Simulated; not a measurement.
How GdSe answers to pressure

Space group Fm-3m (No. 225). a = 5.771 Å, b = 5.771 Å, c = 5.771 Å, α = 90.00°, β = 90.00°, γ = 90.00°
| atom | site | symmetry | x | y | z |
| --- | --- | --- | --- | --- | --- |
| Gd | 4a | m-3m | 0.0000 | 0.0000 | 0.0000 |
| Se | 4b | m-3m | 0.5000 | 0.0000 | 0.0000 |

The runs use the primitive cell with vectors (0.000, 2.885, 2.885), (2.885, 0.000, 2.885), (2.885, 2.885, 0.000) Å, to which the k mesh refers.

The structure is cubic, space group Fm-3m (No. 225). Conventional cell: a = 5.771 Å, b = 5.771 Å, c = 5.771 Å, α = 90.00°, β = 90.00°, γ = 90.00°. Gd (site symmetry m-3m) has 6 Se at 2.89 Å as nearest neighbours. Se (site symmetry m-3m) has 6 Gd at 2.89 Å as nearest neighbours.

The cell is COD entry 9008640, as deposited and not checked against the literature; nothing was relaxed.

Semilocal functionals without a Hubbard term describe localised f shells poorly; where the shell is localised, the real material differs.

Other magnetic orders may lie lower; this is the state that the run reached.

No spin–orbit coupling, which matters for the heavy atoms here.

These are results of an electronic-structure code, DFT, PBE, all-electron LAPW, scalar-relativistic, not measurements.

Settings: a Γ-centred 12×12×12 k mesh, Fermi–Dirac smearing of 0.05 eV, basis error target 0.25 meV/atom, spin-polarised from start moments Gd1 7 μB.

The cell is scaled evenly with fractional coordinates held.

```json
{"V/V(cell)": "0.9800", "P (GPa)": "5.11", "cell moment (μB)": "6.797"}
{"V/V(cell)": "1.0000", "P (GPa)": "3.37", "cell moment (μB)": "6.794"}
{"V/V(cell)": "1.0200", "P (GPa)": "1.80", "cell moment (μB)": "6.792"}
{"V/V(cell)": "1.0400", "P (GPa)": "0.39", "cell moment (μB)": "6.789"}
```

Problem. From the rows at 0.9800 and 1.0200, what is the bulk modulus at the cell's volume?

Solution. B = −ΔP/Δln V = −[(1.80) − (5.11)]/0.04001 = 82.7 GPa. This is the modulus at 3.37 GPa, not at zero pressure.

Problem. How does the moment scale with volume?

Solution. dln M/dln V = ln(6.792/6.797)/0.04001 = -0.02: the moment hardly moves, as with a saturated or integer moment.

Problem. Predict the row at V/V(cell) = 0.9600. How far is a linear estimate of P off?

Solution. P = 7.06 GPa, moment 6.799 μB. The linear estimate P(cell) − B ln(V/V(cell)) = 6.75 GPa misses by 0.31 GPa, since the modulus grows under compression.

Time and hardware: 5 timed runs behind this (inputs of 2 atoms) needed 1.7 to 2.3 min of wall time each (median 1.8 min), on one thread of Arm Neoverse V1. Launch command: `dft run input.yaml --threads 1 --pin off --max-ram 3072MiB --backend cpu --events-out ev --progress --plain --runs-dir out`. The hosts were shared with other jobs. The program was a development build.
